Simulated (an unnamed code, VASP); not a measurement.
## AlHO2 in VASP and in the unnamed code

File INCAR:

```
SYSTEM = AlHO2
PREC = Accurate
ENCUT = 520
EDIFF = 1E-8
ISMEAR = -1
SIGMA = 0.02
LREAL = Auto
LASPH = .True.
NELM = 100
ALGO = Fast
ISIF = 2
LWAVE = .False.
LCHARG = .False.
GGA = PE
LEFG = .True.
NBANDS = 46
```

Contents of KPOINTS:

```
regular mesh
0
Gamma
  3 8 5
  0 0 0
```

The input POSCAR:

```
AlHO2
1.0
    9.3400000000      0.0000000000      0.0000000000
    0.0000000000      2.8200000000      0.0000000000
    0.0000000000      0.0000000000      4.3350000000
Al H O
4 4 8
Direct
    0.8563000000      0.2500000000      0.0451000000
    0.1437000000      0.7500000000      0.9549000000
    0.6437000000      0.7500000000      0.5451000000
    0.3563000000      0.2500000000      0.4549000000
    0.1000000000      0.2500000000      0.3900000000
    0.9000000000      0.7500000000      0.6100000000
    0.4000000000      0.7500000000      0.8900000000
    0.6000000000      0.2500000000      0.1100000000
    0.1980000000      0.2500000000      0.7080000000
    0.8020000000      0.7500000000      0.2920000000
    0.3020000000      0.7500000000      0.2080000000
    0.6980000000      0.2500000000      0.7920000000
    0.0530000000      0.2500000000      0.2010000000
    0.9470000000      0.7500000000      0.7990000000
    0.4470000000      0.7500000000      0.7010000000
    0.5530000000      0.2500000000      0.2990000000
```

Input for the unnamed code:

```yaml
crystal:
  lattice:
    - [9.34, 0.0, 0.0]
    - [0.0, 2.82, 0.0]
    - [0.0, 0.0, 4.335]
  atoms:
    - { symbol: Al, position: [0.8563, 0.25, 0.0451] }
    - { symbol: Al, position: [0.1437, 0.75, 0.9549] }
    - { symbol: Al, position: [0.6437, 0.75, 0.5451] }
    - { symbol: Al, position: [0.3563, 0.25, 0.4549] }
    - { symbol: H, position: [0.1, 0.25, 0.39] }
    - { symbol: H, position: [0.9, 0.75, 0.61] }
    - { symbol: H, position: [0.4, 0.75, 0.89] }
    - { symbol: H, position: [0.6, 0.25, 0.11] }
    - { symbol: O, position: [0.198, 0.25, 0.708] }
    - { symbol: O, position: [0.802, 0.75, 0.292] }
    - { symbol: O, position: [0.302, 0.75, 0.208] }
    - { symbol: O, position: [0.698, 0.25, 0.792] }
    - { symbol: O, position: [0.053, 0.25, 0.201] }
    - { symbol: O, position: [0.947, 0.75, 0.799] }
    - { symbol: O, position: [0.447, 0.75, 0.701] }
    - { symbol: O, position: [0.553, 0.25, 0.299] }
kpoints:
  mp_grid: { grid: [3, 8, 5] }
scf:
  occupations: { method: fermi_dirac, width: 0.02 }
hamiltonian:
  xc: pbe
  pseudopotentials: { kind: paw }
output:
  forces: true
  stress: true
  populations: true
  efg:
    quadrupole_moments_barn: { Al: 0.1466, H: 0.00285783, O: -0.02558 }
    contact_densities: true
```

Alike in both runs: task electric field gradients; functional PBE; k mesh 3 × 8 × 5; occupations fermi-dirac, width 0.02 eV; no spin polarisation.

|  | VASP | unnamed code |
| --- | --- | --- |
| version | VASP 6.6.1 | unnamed code |
| potentials or method | VASP PAW PBE potentials, release 64 (Al, H, O) | plane-wave PAW, scalar-relativistic |
| plane-wave cutoff (eV) | 520 | 420 |
| valence electrons in the cell | 64 | 64 |

|  | VASP | unnamed code | unnamed code less VASP |
| --- | --- | --- | --- |
| gap on the k mesh at the Fermi level (eV) | 6.23 | 6.23 | +0.003 |
| pressure (GPa) | 18.2 | 18.1 | -0.07 |
| largest component of the traceless stress (GPa) | 9.78 | 9.15 | -0.621 |
| rms of the force components (eV/Å) | 1.504 | 1.422 | -0.0821 |
| Vzz of the field gradient on the site that differs most (V/Å²) | 72.9 | 76.5 | +3.60 |

Atom by atom the forces differ by 0.084 eV/Å (rms over components). The functional is the same, so the differences come from potentials, cutoffs and numerics.

Caveats: so large a pressure means that the cell lies far from this level's equilibrium, or that cutoff or potentials fall short (VASP); an odd mesh through Γ misses points on the zone boundary, where band edges often lie; forces of over 1 eV/Å show positions far from the minimum, so gaps and moduli don't describe the material at rest.

How long it took:

- unnamed code: 6.5 s of wall time on 1 thread of an Intel Xeon 6975P-C (Granite Rapids), started by `dft run input.yaml --threads 1 --pin off --max-ram 2560MiB --backend cpu --events-out ev --progress --plain --runs-dir out`.

Each time is that of a single run on a host shared with other jobs, which can slow it. A time includes anything else that the run computed. The unnamed code was a development build.
